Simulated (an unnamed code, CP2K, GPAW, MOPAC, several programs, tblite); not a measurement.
**ZnPS3 (C2/m) from semi-empirical methods to plane-wave DFT**

ZnPS3 (C2/m) from a database structure, relaxed with r2SCAN+rVV10 in the unnamed code, was computed with several methods. It is monoclinic, C2/m (No. 12); conventional cell a = 5.945 Å, b = 10.297 Å, c = 6.756 Å, β = 106.9°, 19.78 Å³ an atom. Zn is surrounded by 6 S at 2.55 Å; P is surrounded by 3 S at 2.03 Å and 1 P at 2.19 Å; S is surrounded by 1 P at 2.03 Å and 2 Zn at 2.55 Å. The values are computed, spin-unpolarised, and not measurements.

```yaml
crystal:
  lattice:
    - [2.97266, -5.14846, -0.00095]
    - [2.97266, 5.14846, -0.00095]
    - [-1.96590, 0.00000, 6.46375]
  atoms:
    - { symbol: Zn, position: [0.66742, 0.33258, 0.00000] }
    - { symbol: Zn, position: [0.33258, 0.66742, 0.00000] }
    - { symbol: P, position: [0.94339, 0.94339, 0.83024] }
    - { symbol: P, position: [0.05661, 0.05661, 0.16976] }
    - { symbol: S, position: [0.58705, 0.91811, 0.75255] }
    - { symbol: S, position: [0.08189, 0.41295, 0.24745] }
    - { symbol: S, position: [0.75044, 0.75044, 0.24626] }
    - { symbol: S, position: [0.24956, 0.24956, 0.75374] }
    - { symbol: S, position: [0.41295, 0.08189, 0.24745] }
    - { symbol: S, position: [0.91811, 0.58705, 0.75255] }
```

Gaps and times are for a single point on this cell; volume and bulk modulus come from each method's own relaxation or energy curve at fixed shape, which is too stiff where a cell has free coordinates or axes. Times are rough, from shared hosts (Arm Neoverse V1), and each method has its own mesh and cell size. A double dagger marks a value from a curve with shape and coordinates held. PM6 (MOPAC), PM7 (MOPAC), GFN1-xTB (tblite), GFN2-xTB (tblite) treat a cluster of cells at its zone centre, which samples few k points: where these miss a band edge, the gap comes out too large for that reason alone. Gaps from k meshes are read at a limited set of points (mesh, symmetry points, PBE's band edges), so each method's own least gap may be somewhat smaller. xTB and the PM methods were fitted mostly to molecules, and can miss a solid's gap by electronvolts. Minimal bases can be far off for gaps. Curves at held shape can't give the bulk modulus of a layered or molecular crystal, so none is listed. GLLB-SC's gap includes the derivative discontinuity. d marks a direct gap, i an indirect one (no mark: not told apart), a dash a value that wasn't computed or didn't pass its checks.

| method | kind | gap (eV) | own volume (Å³/atom) | bulk modulus (GPa) | atoms computed | processor time |
| --- | --- | --- | --- | --- | --- | --- |
| light PBE (260 eV and a coarse mesh) | light plane-wave | 2.06 i | – | – | 10 | 3.3 s |
| GFN1-xTB (tblite) | tight binding | 1.42 | 20.07‡ | – | 80 | – |
| GFN2-xTB (tblite) | tight binding | 2.45 | 20.92‡ | – | 80 | – |
| PM7 (MOPAC) | semi-empirical | 6.67 | 20.91‡ | – | 80 | – |
| PM6 (MOPAC) | semi-empirical | 5.49 | – | – | 80 | – |
| PBE/SZV (CP2K) | small basis | 1.94 i | – | – | 10 | – |
| PBE | semilocal | 2.01 i | – | – | 10 | 32 s |
| PBE/DZVP (CP2K) | small basis | 1.95 i | 20.46‡ | – | 10 | – |
| r2SCAN | semilocal | 2.53 i | – | – | 10 | 71 s |
| GLLB-SC (GPAW) | model potential | 3.47 | – | – | 10 | – |

Against r2SCAN (2.53 eV) and with closed or daggered gaps left aside, the nearest gap at the points sampled is that of GFN2-xTB (tblite) (-0.08 eV) and the farthest that of PM7 (MOPAC) (+4.14 eV). r2SCAN is only a yardstick of convenience: semilocal gaps usually lie below measured ones, which GLLB-SC and hybrids aim to mend.
